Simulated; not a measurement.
AgI: a run of the program with trial settings.

```yaml
crystal:
  lattice:
    - [0.0, 3.0845, 3.0845]
    - [3.0845, 0.0, 3.0845]
    - [3.0845, 3.0845, 0.0]
  atoms:
    - { symbol: Ag, position: [0.725, 0.292, 0.805] }
    - { symbol: I, position: [1.225, 0.792, 1.305] }
basis:
  ecutwfc: 420
kpoints:
  mp_grid: { grid: [5, 2, 2] }
  band_path: { path: [VBM, CBM], npoints: 5 }
hamiltonian:
  xc: pbe
scf:
  occupations: { method: gaussian, width: 0.1 }
output:
  forces: true
  stress: true
  eigenvalues: true
```

Command:

```bash
dft run input.yaml --threads 1 --pin off --max-ram 1331MiB --backend cpu --events-out ev --progress --plain --runs-dir out
```

From the log (HF is the Harris–Foulkes energy, dr2 the density residual in eV):

```text
Warning: crystal.symmetry: narrowed to the stabiliser of the k-point mesh — unitary ops 48 → 4; excluded 44 operations that carry a point of the 5×2×2 mesh (shift [0, 0, 0]) off the mesh (the run samples exactly the mesh kpoints.mp_grid names, as under crystal.symmetry.detect: false, and its converged state has the mesh's symmetry, not the crystal's …
Pseudopotential: Ag, paw, valence charge 19, recommended cutoff 420 eV (normal)
Pseudopotential: I, paw, valence charge 17, recommended cutoff 420 eV (normal)
Crystal: 2 atoms, lattice volume = 58.693 Å³
Basis set: ecut = 420 eV, 1139 PW (Γ), exchange–correlation on 60×60×60 points (8 copies of the dense FFT grid, shifted against one another)
Bands: 22, of which v1, the nominal top of the filled ones, is band 18 counted from 1 (17 counted from 0)
Symmetry: 4 space group operations
k-points: 9 of 20
Initial density: superposition of atomic densities, corrected by the library's trained network
SCF iter   1: HF=-15103.260388 eV  Δρ=5.44e-3  dr2=2.94e-2
SCF iter   2: HF=-15103.252581 eV  Δρ=2.11e-3  dr2=2.04e-3
SCF iter   3: HF=-15103.252735 eV  Δρ=9.88e-4  dr2=4.71e-4
SCF iter   4: HF=-15103.252779 eV  Δρ=4.71e-4  dr2=1.16e-4
SCF iter   5: HF=-15103.252767 eV  Δρ=8.79e-5  dr2=2.05e-6
SCF iter   6: HF=-15103.252759 eV  Δρ=8.87e-6  dr2=2.38e-8
SCF iter   7: F=-15103.252759 eV  HF=-15103.252759 eV  Δρ=1.41e-6  dr2=7.78e-10
SCF 1 converged in 7 iterations: F = -15103.252759 eV  dr2 = 7.78e-10
SCF converged after 7 iterations
Free energy (F): -15103.252759 eV
E sigma→0 (E₀):  -15103.252758 eV
Entropy (-TS):   -0.000000 eV (-0.000 meV/atom)
Fermi energy:    9.231619 eV
--- Forces (eV/Å), atoms counted from 1 ---
  atom   1  Ag     0.00000000     0.00000000     0.00000000
  atom   2  I      0.00000000     0.00000000     0.00000000
--- Stress (GPa, compression-positive) ---
        2.812752       1.462257       1.462257
        1.462257       2.852860      -1.454959
        1.462257      -1.454959       2.852860
  P = ⅓ Tr σ = 2.8395 GPa (28.395 kbar)
```

Settings here are deliberately varied, not converged.

Of two timed runs behind this (PBE single point; inputs of 2 atoms), the shorter needed 2 s of wall time and the longer 23 s, on one thread (processor not recorded). The program was a development build.
